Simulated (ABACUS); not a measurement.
Here is an ABACUS 3.10.1 calculation.

Contents of INPUT:

```
INPUT_PARAMETERS
suffix              MnSe
calculation         scf
basis_type          pw
pseudo_dir          ./
symmetry            1
dft_functional      MGGA_X_TASK+LDA_C_PW
ecutwfc             112
pseudo_rcut         10
nspin               2
nbands              23
ks_solver           dav
smearing_method     fd
smearing_sigma      0.00367493
scf_thr             1e-08
scf_nmax            100
mixing_type         broyden
mixing_beta         0.4
cal_force           1
cal_stress          1
mixing_tau          1
out_chg             1
out_pot             2
out_elf             1
```

File STRU:

```
ATOMIC_SPECIES
Se 78.9710 Se_ONCV_PBE-1.2.upf
Mn 54.9380 Mn_ONCV_PBE-1.2.upf

LATTICE_CONSTANT
7.7769060755

LATTICE_VECTORS
0.0000000000 0.7071067812 0.7071067812
0.7071067812 0.0000000000 0.7071067812
0.7071067812 0.7071067812 0.0000000000

ATOMIC_POSITIONS
Cartesian

Se
0.0
1
1.0606601718 1.0606601718 1.0606601718 1 1 1 mag 0

Mn
0.0
1
0.0000000000 0.0000000000 0.0000000000 1 1 1 mag 4
```

KPT

```
K_POINTS
0
Gamma
5 5 5 0 0 0
```

Potentials or basis: SG15 ONCV 1.2 PBE, plane waves.

The run is started by

```sh
$ OMP_NUM_THREADS=1 mpirun -np 4 abacus > log
```

(1) Predict the absolute moment.

(2) Estimate the pressure.

(3) What does it give for the net moment?

## Answers

(1) 5.05 μB per cell.

(2) 138.5 GPa.

(3) 5.00 μB per cell.

Caveat: the pressure on the cell as given is tens of GPa; the potentials were made for another functional, which shifts forces and pressure; a cell with one magnetic atom can't hold antiferromagnetic order, which such compounds often take.

Cost: the TASK band structure behind this (2 atoms in its input) took 2 min on 4 MPI ranks of Intel Xeon Platinum 8488C (Sapphire Rapids). The host was shared, so the time is rough.
